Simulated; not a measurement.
input.yaml

```yaml
crystal:
  lattice:
    - [0.0, 2.7865147829, 2.7865147829]
    - [2.7865147829, 0.0, 2.7865147829]
    - [2.7865147829, 2.7865147829, 0.0]
  atoms:
    - { symbol: Mn, position: [0.25, 0.25, 0.25], spin: -0.96 }
    - { symbol: Mn, position: [0.75, 0.75, 0.75], spin: -0.96 }
    - { symbol: Mn, position: [0.5, 0.5, 0.5], spin: 2.92 }
    - { symbol: Ge, position: [0.0, 0.0, 0.0] }
basis:
  ecutwfc: 420
kpoints:
  mp_grid: { grid: [12, 12, 12] }
hamiltonian:
  xc: pbe
scf:
  occupations: { method: gaussian, width: 0.1 }
output:
  forces: true
  stress: true
  eigenvalues: true
  populations: true
magnetization:
  spin_polarized: true
```

Command:
```bash
dft run input.yaml --threads 1 --pin off --max-ram 2560MiB --backend cpu --events-out ev --progress --plain --runs-dir out
```

These are results of an electronic-structure code, DFT PBE, scalar-relativistic, plane waves, PAW, not measurements.

Part of what the program printed, abridged (final results; tables in files aren't shown):

```
SCF 1 converged in 14 iterations: F = -15991.652875 eV  dr2 = 3.97e-9
SCF converged after 14 iterations
Magnetization: 1.0630 μB (30.0315 up, 28.9685 down)
Absolute magnetization: 3.9360 μB (∫|ρ↑−ρ↓|, with the PAW one-centre terms)
Spin contamination: 1.1727 ħ² per cell (⟨S²⟩ above its minimum at these occupations)
Per-site moments (μB) at R_I (Å): [(-0.67247937, 0.99544194), (-0.67247937, 0.99544194), (2.31983810, 0.99544194), (0.03170326, 0.99544194)]
Free energy (F): -15991.652875 eV
Harris-Foulkes:  -15991.652875 eV  (|F-HF|=3.39e-9)
Internal energy: -15991.638892 eV  (E = F + TS)
E sigma→0 (E₀):  -15991.645883 eV
Entropy (-TS):   -0.013982 eV (-3.496 meV/atom)
Fermi energy:    20.588197 eV
--- Per-component energies (eV) ---
  E_band       = -442.954960
  E_kinetic    = 1049.971539
  E_local      = -6389.085697  (includes V_loc(G=0)·N_el)
  E_nonlocal   = 1140.558594
  E_hartree    = 2739.518628
  E_xc         = -426.340858
  E_vxc        = -514.505111  (∫ρ·V_xc dr)
  E_paw        = -5919.654019  (= ΣΔE_a)
  E_vpaw       = -1208.931085  (= ΣTr[D̂ρ^β])
  E_aug_tail   = 0.000196  (compensation charges beyond the density's cutoff)
  E_ewald      = -8186.607275
  E_smearing   = -0.013982  (= −TS)
--- Forces (eV/Å), atoms counted from 1 ---
  atom   1  Mn     0.00000000     0.00000000     0.00000000
  atom   2  Mn     0.00000000     0.00000000     0.00000000
  atom   3  Mn     0.00000000     0.00000000     0.00000000
  atom   4  Ge     0.00000000     0.00000000     0.00000000
--- Stress (GPa, compression-positive) ---
       23.028020       0.000000       0.000000
        0.000000      23.028020       0.000000
        0.000000       0.000000      23.028020
  P = ⅓ Tr σ = 23.0280 GPa (230.280 kbar)
--- Band table (eV; the first three rows and the last of 144) ---
  k-point 0 ↑: bands = ["-59.7989", "-57.9820", "-57.9484", "-28.5856", "-28.5856", "-28.5856", "-26.8414", "-26.8414", "-26.8414", "-26.7074", "-26.7074", "-26.7074", "-3.7591", "-3.7591", "-3.7591", "-3.7386", "-3.7386", "8.2709", "16.4196", "16.4196", "16.4880", "16.4880", "16.4880", "17.9343", "17.9343", "17.9343", "20.5262", "20.5262", "21.4859", "21.4859", "21.4859", "21.9412", "21.9412", "23.9316", "25.8369", "25.8369", "25.8369", "27.6434", "27.6434"]
  k-point 1 ↑: bands = ["-59.7986", "-57.9817", "-57.9491", "-28.5863", "-28.5863", "-28.5858", "-26.8389", "-26.8389", "-26.8371", "-26.7122", "-26.7093", "-26.7093", "-3.7595", "-3.7590", "-3.7590", "-3.7382", "-3.7382", "8.3676", "16.1697", "16.1697", "16.3388", "16.8236", "16.8236", "17.9052", "17.9245", "17.9245", "20.5090", "20.5090", "21.3056", "21.3823", "21.3823", "21.9366", "21.9366", "24.0231", "25.8032", "25.8032", "25.8322", "27.2967", "27.6531"]
  k-point 2 ↑: bands = ["-59.7979", "-57.9805", "-57.9510", "-28.5882", "-28.5882", "-28.5862", "-26.8316", "-26.8316", "-26.8255", "-26.7252", "-26.7149", "-26.7149", "-3.7606", "-3.7587", "-3.7587", "-3.7372", "-3.7372", "8.6496", "15.9265", "15.9779", "15.9779", "17.2526", "17.2526", "17.8064", "17.9088", "17.9088", "20.4598", "20.4598", "20.9312", "21.1383", "21.1383", "21.8763", "21.8763", "24.2056", "25.1668", "25.7280", "25.7280", "27.5628", "27.5881"]
  k-point 71 ↓: bands = ["-58.6945", "-58.6945", "-57.1794", "-27.6227", "-27.5728", "-27.5233", "-27.5233", "-27.4239", "-27.4235", "-25.9856", "-25.9856", "-25.9613", "-3.7567", "-3.7567", "-3.7489", "-3.7231", "-3.7166", "10.8706", "15.0162", "15.0162", "16.4687", "17.3167", "18.2986", "18.2986", "18.6503", "19.0548", "19.0548", "19.6072", "19.9790", "21.5933", "21.5933", "21.9424", "21.9424", "22.0995", "22.1071", "22.4246", "27.8087", "29.2371", "30.1004"]
--- Löwdin populations: 4 sites ---
  site symbol q [e]    m [muB]
     0     Mn     14.7346    -0.7401
     1     Mn     14.7346    -0.7401
     2     Mn     14.5102     2.4956
     3     Ge     14.5459     0.0539
  spilling = 0.008045 (of n_electrons = 59.000000)
```

The run converged.

It took 26 s on 1 thread of Arm Neoverse V2, with other jobs on the host, peak memory 0.51 GiB.